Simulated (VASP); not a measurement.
# AlP: single point with PBE

**The experiment to reproduce.**

A printed reference work, data compilation reports, for a bulk crystal of AlP at 4.2 K: band gap 2.505 eV (indirect).

Crystal: AlP.

```
CELL_PARAMETERS angstrom
0.00000 -2.75326 -2.75326
-2.75326 0.00000 -2.75326
2.75326 2.75326 -5.50652
ATOMIC_POSITIONS crystal
Al 0.00000 0.00000 0.00000
Al 0.50000 0.50000 0.50000
P 0.37500 0.37500 0.87500
P 0.87500 0.87500 0.37500
```

```
Program             : VASP 6.6.1
Task                : single point
Functional          : PBE
Potentials or basis : VASP PAW PBE potentials, release 64 (Al, P)
Cutoff              : 500 eV
k mesh              : 9 × 9 × 8
Occupations         : gaussian, width 0.05 eV
Spin                : no spin polarisation
```

```
Pressure               : 0.0 GPa
Band gap on the k mesh : 1.70 eV
```

Levels at points of the mesh, in eV from the valence-band top:
```
           k point  band 5  band 6  band 7  band 8  band 9  band 10  band 11  band 12
(0.00, 0.00, 0.00)   -0.75    0.00    0.00    0.00    2.72     3.09     4.53     4.53
(0.00, 0.00, 0.50)   -0.43   -0.43   -0.43   -0.43    3.22     3.22     5.11     5.11
```

Run time: 99 s on 1 thread of Intel(R) Xeon(R) Platinum 8559C (Emerald Rapids) (shared host), peak memory 0.32 GiB.

Measured gap of AlP: 2.505 eV (indirect; 4.2 K; a printed reference work, data compilation). This calculation gives 1.70 eV (-0.80 eV). The value is that of PBE on a finite k mesh, which can miss the band edges, without temperature or zero-point motion. Semilocal functionals fall short of measured gaps as a rule.
